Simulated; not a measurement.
# CaHBr (P4/nmm): settings compared

The runs below take CaHBr through relaxation of cell and atoms, with LDA, PBE.

Program: an electronic-structure code. These are calculated values, not measurements. Logs are shortened: lines on timing, memory, paths and dates and some standing lists are left out, and cuts for length are marked.

## (1) The crystal as given

Symmetry: P4/nmm, No. 129, tetragonal system. The conventional cell has a = 3.858 Å, b = 3.858 Å, c = 7.911 Å, α = 90.00°, β = 90.00°, γ = 90.00°. Around Br (site symmetry 4mm) lie 4 Ca at 3.11 Å and 4 H at 3.25 Å. Ca (site symmetry 4mm) is surrounded by 4 H at 2.22 Å. Around H (site symmetry -4m2) lie 4 Ca at 2.22 Å.

## (2) Relaxation of cell and atoms, LDA

input.yaml reads:

```yaml
crystal:
  lattice:
    - [3.858, 0.0, 0.0]
    - [0.0, 3.858, 0.0]
    - [0.0, 0.0, 7.911]
  atoms:
    - { symbol: Br, position: [0.5, 0.0, 0.33] }
    - { symbol: Br, position: [0.0, 0.5, 0.67] }
    - { symbol: Ca, position: [0.5, 0.0, 0.86] }
    - { symbol: Ca, position: [0.0, 0.5, 0.14] }
    - { symbol: H, position: [0.5, 0.5, 0.0] }
    - { symbol: H, position: [0.0, 0.0, 0.0] }
hamiltonian:
  xc: lda
  pseudopotentials: { kind: paw }
kpoints:
  mp_grid: { grid: [7, 7, 4] }
scf:
  occupations: { method: fermi_dirac, width: 0.05 }
output:
  forces: true
  stress: true
  eigenvalues: true
relax:
  f_tol: 0.01
  max_steps: 40
  cell: { stress_tol: 0.05 }
```

Potentials or basis: built-in PAW.

Started as:

```bash
> dft run input.yaml --threads 2 --pin off --max-ram 5632MiB --backend cpu --events-out ev --progress --plain --runs-dir out
```

Standard output:

```text
Warning: RAYON_NUM_THREADS=2 ignored (pool sized by the plan → 2); use --threads N
Engine: dft, x86_64-unknown-linux-gnu
Pseudopotentials: kind: paw
Pseudopotential: Br, paw, valence charge 7, recommended cutoff 420 eV (normal), Br.paw
Pseudopotential: Ca, paw, valence charge 10, recommended cutoff 420 eV (normal), Ca.paw
Pseudopotential: H, paw, valence charge 1, recommended cutoff 420 eV (normal), H.paw
Functional definition: SPW92
  exchange = slater_x
  correlation = pw_c
Crystal: 6 atoms, lattice volume = 117.749 Å³
Basis set: ecut = 420 eV, 2323 PW (Γ)
Bands: 24, of which v1, the nominal top of the filled ones, is band 18 counted from 1 (17 counted from 0)
Symmetry: 16 space group operations
Space group: P4/nmm (ITA 129), of the structure as read, at distance tolerance 4.9e-5 Å
k-points: 30 of 196
Non-local potential: Br, projectors of the file, l = 0: 2, l = 1: 2, l = 2: 2
Non-local potential: Ca, projectors of the file, l = 0: 3, l = 1: 2, l = 2: 2
Non-local potential: H, projectors of the file, l = 0: 2, l = 1: 1
PAW form: soft (Blöchl's): semilocal exchange-correlation on the pseudo side does not see the compensation charge
PAW frozen core: Br, regenerated for the run's functional, and the local potential with it (the file was generated under x = pbe(κ = 0.804, μ = 0.2195149727645171), c = pbe(β = 0.06672455060314922))
PAW frozen core: Ca, regenerated for the run's functional, and the local potential with it (the file was generated under x = pbe(κ = 0.804, μ = 0.2195149727645171), c = pbe(β = 0.06672455060314922))
PAW one-centre angular grid: Br, 110 points (default); XC on 64 Gauss nodes
PAW one-centre angular grid: Ca, 110 points (default); XC on 64 Gauss nodes
PAW one-centre angular grid: H, 110 points (default); XC on 64 Gauss nodes
Initial density: superposition of atomic densities (neutral atoms: chi_scale 0, normalization atom), corrected by the library's trained network
Initial wavefunctions: pseudopotential atomic-orbital guess
Functional: x = slater, c = lda
SCF iter   1: F=—  HF=-8972.371776 eV  |F-HF|=—  |Δ(HF+E_count)|=         —  Δρ=7.63e-3  dr2=4.81e-2  ethr=1.77e-3  ⟨swp⟩=9.5  Hψ=4458  notcnv=0
preconditioner: auto → none  [insulator: Δε(μ)=3.501 eV  Ē_g=9.003 eV  σ=0.050 eV  W_gap=1.00  n_scr=16 (ndim 8)  ℏωp=15.3 eV  f_vac=0.002  D(μ)=0.00/eV (n_scr^D=0)  ε∞_Penn≈3.9]
SCF iter   2: F=—  HF=-8972.358113 eV  |F-HF|=—  |Δ(HF+E_count)|=   1.37e-2  Δρ=2.84e-3  dr2=8.38e-3  ethr=1.34e-4  ⟨swp⟩=2.0  Hψ=1289  notcnv=0  defer=40
SCF iter   3: F=—  HF=-8972.358395 eV  |F-HF|=—  |Δ(HF+E_count)|=   2.82e-4  Δρ=1.44e-3  dr2=9.74e-3  ethr=2.33e-5  ⟨swp⟩=2.3  Hψ=1240  notcnv=0  defer=40
SCF iter   4: F=—  HF=-8972.355916 eV  |F-HF|=—  |Δ(HF+E_count)|=   2.48e-3  Δρ=4.19e-4  dr2=9.00e-5  ethr=2.33e-5  ⟨swp⟩=2.0  Hψ=914  notcnv=0  defer=40
SCF iter   5: F=—  HF=-8972.355908 eV  |F-HF|=—  |Δ(HF+E_count)|=   8.06e-6  Δρ=9.15e-5  dr2=1.01e-5  ethr=2.50e-7  ⟨swp⟩=2.5  Hψ=1187  notcnv=0  defer=48
SCF iter   6: F=—  HF=-8972.355906 eV  |F-HF|=—  |Δ(HF+E_count)|=   2.07e-6  Δρ=1.51e-5  dr2=1.98e-7  ethr=2.81e-8  ⟨swp⟩=2.6  Hψ=1095  notcnv=0  defer=48
SCF iter   7: F=-8972.355906 eV  HF=-8972.355906 eV  |F-HF|=1.66e-9  |Δ(HF+E_count)|=   2.15e-8  Δρ=3.58e-6  dr2=7.34e-9  ethr=2.78e-10  ⟨swp⟩=10.2  Hψ=3483  notcnv=0
SCF 1 converged in 7 iterations: F = -8972.355906 eV  dr2 = 7.34e-9
relax step   1: F+E_penalty+E_count = -8972.35590618 eV  Δ(F+E_penalty+E_count) = +0.000e0 eV  max|allowed force component| = 1.116e0 eV/Å  Δτ_max = 0.0000 Å  P = -2.612 GPa  Ω = 117.749 Å³  (7 SCF iters, dr2 threshold 1.00e-7 eV, accepted)
Crystal: 6 atoms, lattice volume = 114.450 Å³
Basis set: ecut = 420 eV, 2243 PW (Γ)
Initial density: handed on by an earlier stage of this run
Initial wavefunctions: those handed on with the density
iter 1 solved again at ethr=9.55e-4 eV; its pass at ethr=3.10e-3 eV (dr2=3.44e-1 eV) is discarded
SCF iter   1: F=—  HF=-8972.735917 eV  |F-HF|=—  |Δ(HF+E_count)|=         —  Δρ=1.41e-2  dr2=3.45e-1  ethr=9.55e-4  ⟨swp⟩=1.0  Hψ=5421  notcnv=0
preconditioner: auto → none  [insulator: Δε(μ)=3.408 eV  Ē_g=9.450 eV  σ=0.050 eV  W_gap=1.00  n_scr=16 (ndim 8)  ℏωp=15.5 eV  f_vac=0.000  D(μ)=0.00/eV (n_scr^D=0)  ε∞_Penn≈3.7]
SCF iter   2: F=—  HF=-8972.637455 eV  |F-HF|=—  |Δ(HF+E_count)|=   9.85e-2  Δρ=4.70e-3  dr2=6.84e-2  ethr=9.55e-4  ⟨swp⟩=3.0  Hψ=1547  notcnv=0
[... 61 lines left out ...]
SCF iter   4: F=—  HF=-8972.679309 eV  |F-HF|=—  |Δ(HF+E_count)|=   1.06e-5  Δρ=8.53e-5  dr2=6.32e-6  ethr=1.35e-7  ⟨swp⟩=2.0  Hψ=919  notcnv=0
SCF iter   5: F=—  HF=-8972.679312 eV  |F-HF|=—  |Δ(HF+E_count)|=   3.34e-6  Δρ=2.08e-5  dr2=3.00e-7  ethr=1.76e-8  ⟨swp⟩=2.6  Hψ=1216  notcnv=0
SCF iter   6: F=-8972.679312 eV  HF=-8972.679312 eV  |F-HF|=9.24e-10  |Δ(HF+E_count)|=   1.30e-8  Δρ=3.68e-6  dr2=7.01e-9  ethr=2.55e-11  ⟨swp⟩=4.9  Hψ=3601  notcnv=0
SCF 7 converged in 6 iterations: F = -8972.679312 eV  dr2 = 7.01e-9
relax step   7: F+E_penalty+E_count = -8972.67931211 eV  Δ(F+E_penalty+E_count) = -5.609e-4 eV  max|allowed force component| = 2.683e-3 eV/Å  Δτ_max = 0.0126 Å  P = +0.013 GPa  Ω = 106.063 Å³  energy of the carried Pulay correction = +3.562e-3 eV  (6 SCF iters, dr2 threshold 9.16e-9 eV, accepted)
Initial wavefunctions: pseudopotential atomic-orbital guess (no wavefunctions were taken with the density)
iter 1 solved again at ethr=1.29e-6 eV; its pass at ethr=3.10e-3 eV (dr2=4.65e-4 eV) is discarded
SCF iter   1: F=—  HF=-8972.676452 eV  |F-HF|=—  |Δ(HF+E_count)|=         —  Δρ=1.51e-4  dr2=2.67e-6  ethr=1.29e-6  ⟨swp⟩=3.3  Hψ=6189  notcnv=0
preconditioner: auto → none  [insulator: Δε(μ)=3.419 eV  Ē_g=15.439 eV  σ=0.050 eV  W_gap=1.00  n_scr=16 (ndim 8)  ℏωp=20.4 eV  f_vac=0.000  D(μ)=0.00/eV (n_scr^D=0)  ε∞_Penn≈2.7]
SCF iter   2: F=—  HF=-8972.676458 eV  |F-HF|=—  |Δ(HF+E_count)|=   5.45e-6  Δρ=7.46e-5  dr2=6.16e-7  ethr=7.43e-9  ⟨swp⟩=2.2  Hψ=1033  notcnv=0
SCF iter   3: F=—  HF=-8972.676459 eV  |F-HF|=—  |Δ(HF+E_count)|=   1.15e-6  Δρ=7.62e-6  dr2=1.96e-7  ethr=1.71e-9  ⟨swp⟩=2.0  Hψ=945  notcnv=0
SCF iter   4: F=—  HF=-8972.676459 eV  |F-HF|=—  |Δ(HF+E_count)|=   4.91e-8  Δρ=2.47e-6  dr2=3.63e-9  ethr=5.43e-10  ⟨swp⟩=2.0  Hψ=973  notcnv=0
SCF iter   5: F=—  HF=-8972.676459 eV  |F-HF|=—  |Δ(HF+E_count)|=  2.51e-10  Δρ=6.05e-7  dr2=1.49e-10  ethr=1.01e-11  ⟨swp⟩=2.1  Hψ=1066  notcnv=0
SCF iter   6: F=-8972.676459 eV  HF=-8972.676459 eV  |F-HF|=0.00e0  |Δ(HF+E_count)|=  1.46e-11  Δρ=1.59e-7  dr2=7.69e-12  ethr=1.00e-12  ⟨swp⟩=6.0  Hψ=2952  notcnv=0
SCF 8 converged in 6 iterations: F = -8972.676459 eV  dr2 = 7.69e-12
relax step   8: F+E_penalty+E_count = -8972.67645879 eV  Δ(F+E_penalty+E_count) = +2.853e-3 eV  max|allowed force component| = 2.951e-3 eV/Å  Δτ_max = 0.0000 Å  P = -0.002 GPa  Ω = 106.063 Å³  stress off target by 1.46e-2 GPa  SCF on the basis re-selected at this cell (its energy is not comparable with the rows above)  (6 SCF iters)
basis re-selected at this cell: Δ(F+E_penalty+E_count) = +2.853e-3 eV, ΔP = -0.015 GPa vs the last step (what re-selecting the basis moved, of the pressure what is left beyond the Pulay correction that the steps carried, after the strain that the cell walked since its last selection, with what the two solves' SCF thresholds leave and, on support functions, any second-order correction that the steps lacked; it is no measure of the basis error at this ecutwfc). The dense FFT grid was sized anew with the basis: this SCF ran on 27×27×50 points, the steps before it on 27×27×54, so part of this shift can come from that change (see relax.cell in the input reference). This SCF's stress stands 1.46e-2 GPa from its target on what of the cell is left free (relax.cell.stress_tol is 5.00e-2 GPa) and its largest allowed force component is 2.95e-3 eV/Å (relax.f_tol is 1.00e-2 eV/Å): within both
SCF converged after 6 iterations
Free energy (F): -8972.676459 eV
Harris-Foulkes:  -8972.676459 eV  (|F-HF|=0.00e0)
Internal energy: -8972.676459 eV  (E = F + TS)
E sigma→0 (E₀):  -8972.676459 eV
Fermi energy:    7.063826 eV
--- Per-component energies (eV) ---
  E_band       = -288.262046
  E_kinetic    = 854.919987
  E_local      = -1856.779495  (includes V_loc(G=0)·N_el)
  E_nonlocal   = 280.396123
  E_hartree    = 584.311679
  E_xc         = -814.731638
  E_vxc        = -578.153180  (∫ρ·V_xc dr)
  E_paw        = -5954.753008  (= ΣΔE_a)
  E_vpaw       = -157.266464  (= ΣTr[D̂ρ^β])
  E_aug_tail   = -0.002352  (compensation charges beyond the density's cutoff)
  E_ewald      = -2067.017109
  E_core_change = 0.979354  (= ΣΔE_core)
  E_smearing   = -0.000000  (= −TS)
  E_closure    = -0.000000  (closes the sum)
  Σ components = -8972.676459   (vs F -8972.676459, Δ=0.00e0)
--- Forces (eV/Å), atoms counted from 1 ---
  atom   1  Br     0.00000000     0.00000000    -0.00208800
  atom   2  Br     0.00000000     0.00000000     0.00208800
  atom   3  Ca     0.00000000     0.00000000    -0.00295107
  atom   4  Ca     0.00000000     0.00000000     0.00295107
  atom   5  H      0.00000000     0.00000000     0.00000000
  atom   6  H      0.00000000     0.00000000     0.00000000
  max |Σ_I F_I| component: 4.34e-19 eV/Å
--- Stress (GPa, compression-positive) ---
        0.004685       0.000000       0.000000
        0.000000       0.004685       0.000000
        0.000000       0.000000      -0.014625
  P = ⅓ Tr σ = -0.0018 GPa (-0.018 kbar)
--- Band table (eV; the first three rows and the last of 30) ---
  k-point 0: bands = ["-33.1832", "-33.1575", "-14.5891", "-14.4372", "-14.4293", "-14.4293", "-14.3696", "-14.3696", "-9.0763", "-8.5307", "0.9426", "3.5501", "3.5981", "3.5981", "3.8740", "4.3025", "4.3025", "4.8681", "8.9766", "9.5165", "10.4381", "10.4381", "11.2276", "11.3570"]
  k-point 1: bands = ["-33.1831", "-33.1575", "-14.5849", "-14.4423", "-14.4291", "-14.4291", "-14.3697", "-14.3697", "-9.0564", "-8.5499", "1.0941", "2.6360", "3.5887", "3.5887", "4.3142", "4.3142", "4.8163", "4.8746", "8.8655", "9.6796", "10.4306", "10.4306", "10.5758", "11.2411"]
  k-point 2: bands = ["-33.1831", "-33.1576", "-14.5803", "-14.4478", "-14.4289", "-14.4289", "-14.3699", "-14.3699", "-9.0348", "-8.5707", "1.3653", "2.0417", "3.5797", "3.5797", "4.3255", "4.3255", "4.8814", "5.3491", "8.7682", "9.6758", "10.4236", "10.4236", "10.4588", "11.2520"]
  k-point 29: bands = ["-33.1528", "-33.1515", "-14.5845", "-14.5791", "-14.4898", "-14.4669", "-14.4588", "-14.4404", "-8.4531", "-8.4263", "1.7987", "1.8611", "2.6106", "2.8629", "3.2128", "3.2839", "4.1722", "4.1981", "10.1127", "10.3143", "10.9549", "10.9717", "11.7526", "11.9860"]
--- Relaxed structure (7 steps of the walk, 7 accepted, 1 SCFs on fresh bases) ---
  F+E_penalty+E_count = -8972.67645879 eV   max|allowed force component| = 2.951e-3 eV/Å   (the final SCF, on the basis selected at the relaxed cell)
  cell:  # Å, volume = 106.0634 Å³
    - [3.7778832262347737, -2.160224876178676e-33, 0.0]
    - [-2.0086301480257862e-33, 3.7778832262347737, 0.0]
    - [0.0, 0.0, 7.431364109389473]
  atoms:
    - { symbol: Br, position: [0.5, -1.5697633217823832e-35, 0.3360009808656182] }
    - { symbol: Br, position: [1.7394147615278057e-34, 0.5, 0.6639990191343816] }
    - { symbol: Ca, position: [0.5, -1.647763983734303e-35, 0.8307042793828089] }
    - { symbol: Ca, position: [1.6107136693071385e-34, 0.5, 0.16929572061719095] }
    - { symbol: H, position: [0.5, 0.5, 4.385598472953627e-19] }
    - { symbol: H, position: [-2.8509241943426598e-34, 3.344278381188551e-35, 4.385598472953625e-19] }
```

It took 58 s on 2 threads of AMD EPYC, shared host; peak memory 0.45 GiB.

Results:

```
Free energy                            : -8972.6765 eV
Relaxed volume                         : 17.68 Å³/atom
Relaxed cell                           : a = 3.778 Å, b = 3.778 Å, c = 7.431 Å, α = 90.00°, β = 90.00°, γ = 90.00°
Space group after relaxing (to 0.05 Å) : P4/nmm (No. 129)
Energy gained by relaxing              : 53.4 meV/atom
Ionic steps                            : 8
Pressure after relaxing                : 0.0 GPa
Band gap on the k mesh                 : 3.42 eV, direct
```

Forces in eV/Å, atoms in the order of the input:
```
Br   0.000  0.000 -0.002
Br   0.000  0.000  0.002
Ca   0.000  0.000 -0.003
Ca   0.000  0.000  0.003
H    0.000  0.000  0.000
H    0.000  0.000  0.000
```

The path:
```csv
step,energy change (eV),largest force (eV/Å),volume (Å³)
1,0.0000,1.1156,117.75
2,-0.2632,0.2483,114.45
3,-0.3121,0.1280,106.36
4,-0.3212,0.0335,107.38
5,-0.3223,0.0149,106.86
6,-0.3228,0.0052,106.59
7,-0.3234,0.0027,106.06
8,-0.3206,0.0030,106.06
```

Final structure:
```xyz
6
Lattice="3.7779 0.0000 0.0000 0.0000 3.7779 0.0000 0.0000 0.0000 7.4314" Properties=species:S:1:pos:R:3 pbc="T T T"
Br    1.8889    0.0000    2.4969
Br    0.0000    1.8889    4.9344
Ca    1.8889    0.0000    6.1733
Ca    0.0000    1.8889    1.2581
H     1.8889    1.8889    0.0000
H     0.0000    0.0000    0.0000
```

Levels at points of the mesh, in eV from the valence-band top:
| k point | band 15 | band 16 | band 17 | band 18 | band 19 | band 20 | band 21 | band 22 |
| --- | --- | --- | --- | --- | --- | --- | --- | --- |
| (0.00, 0.00, 0.00) | -1.48 | -1.05 | -1.05 | -0.48 | 3.63 | 4.17 | 5.09 | 5.09 |
| (0.00, 0.00, -0.50) | -1.02 | -1.02 | -0.47 | 0.00 | 3.42 | 4.33 | 5.07 | 5.07 |

Caveat: odd divisions of the mesh miss points on the zone boundary, where band edges often lie, so the gap on the mesh can be too wide; the plane-wave basis is chosen anew once the cell has moved, so the energies of steps on either side of that aren't comparable; the PAW data sets come from PBE, with cores solved anew for the run's functional, which leaves a small shift of forces and pressure. LDA usually gives volumes a few per cent too small.

(Part 1 of 2 ends here.)
